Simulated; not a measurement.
## O-17 NMR of the central transition in InH₃O₃

Cell: a Materials Project structure (computed, not necessarily an observed phase), taken as it stands.

Space group R-3:H (No. 148); a = 11.2179, c = 6.9413 Å, γ = 120.00°.

| site | Wyckoff | site symmetry | x | y | z |
| --- | --- | --- | --- | --- | --- |
| In1 | 9d | -1 | 0.8333 | 0.6667 | 0.1667 |
| In2 | 3b | -3. | 0.0000 | 0.0000 | 0.5000 |
| H5 | 18f | 1 | 0.0346 | 0.7923 | 0.4178 |
| H7 | 18f | 1 | 0.8000 | 0.2427 | 0.5134 |
| O17 | 18f | 1 | 0.9978 | 0.8358 | 0.3302 |
| O19 | 18f | 1 | 0.8854 | 0.2835 | 0.4347 |

One atom of each set is listed; the run and its k-mesh use a cell of 28 atoms with edges of 6.88, 6.88, 6.88 Å.

Method: Kohn–Sham DFT, PBE, plane waves and PAW, scalar-relativistic, 420 eV cutoff, Γ-centred 4×4×4 k-points, Fermi–Dirac smearing 0.02 eV.

O-17 has I = 5/2 and Q = -25.58 mb (Pyykkö 2018); at 16.4 T its Larmor frequency is ν₀ = 94.7 MHz. Only the quadrupole interaction is simulated: positions count from each site's isotropic chemical shift, and J coupling is left out, as are shift anisotropy and dipolar coupling, which fast spinning averages.

Question: Give C_Q, η, the quadrupolar product P_Q = |C_Q|(1 + η²/3)^½, the second-order isotropic shift and the breadth of the pattern (fast magic-angle spinning) for each O site.

Answer: 

```
site                                             first shell  C_Q (MHz)     η  P_Q (MHz)  δ_QIS (ppm)  breadth (kHz)
 O17  1 H at 0.99 Å, 2 In at 2.18–2.19 Å; also 1 H at 1.68 Å      -5.16  0.97       5.90        -23.3           4.87
 O19  1 H at 0.99 Å, 2 In at 2.15–2.18 Å; also 1 H at 1.83 Å       5.00  0.77       5.47        -20.0           4.32
```

δ_QIS = −(ν_Q²/30ν₀²)[I(I+1) − 3/4](1 + η²/3) × 10⁶ ppm with ν_Q = 3|C_Q|/[2I(2I−1)]; it falls as 1/B₀² in ppm, and the breadth as 1/B₀ in kHz.

At this cell the principal stresses reach 5 GPa in size with PBE, which can matter for small gradients. The largest force is 0.3 eV/Å, so the atoms aren't at the calculated equilibrium and relaxing them would move these values. Without spin–orbit coupling (the program notes it for In) the gradients can shift by some per cent, and by up to a factor of two, as the program warns.

Cost: the run behind this (28 atoms in its input) took 25 s of wall time on one thread of Intel Xeon Platinum 8375C (Ice Lake). The command was `dft run input.yaml --threads 1 --pin off --max-ram 2560MiB --backend cpu --events-out ev --progress --plain --runs-dir out`. The host was shared, and the program was a development build.
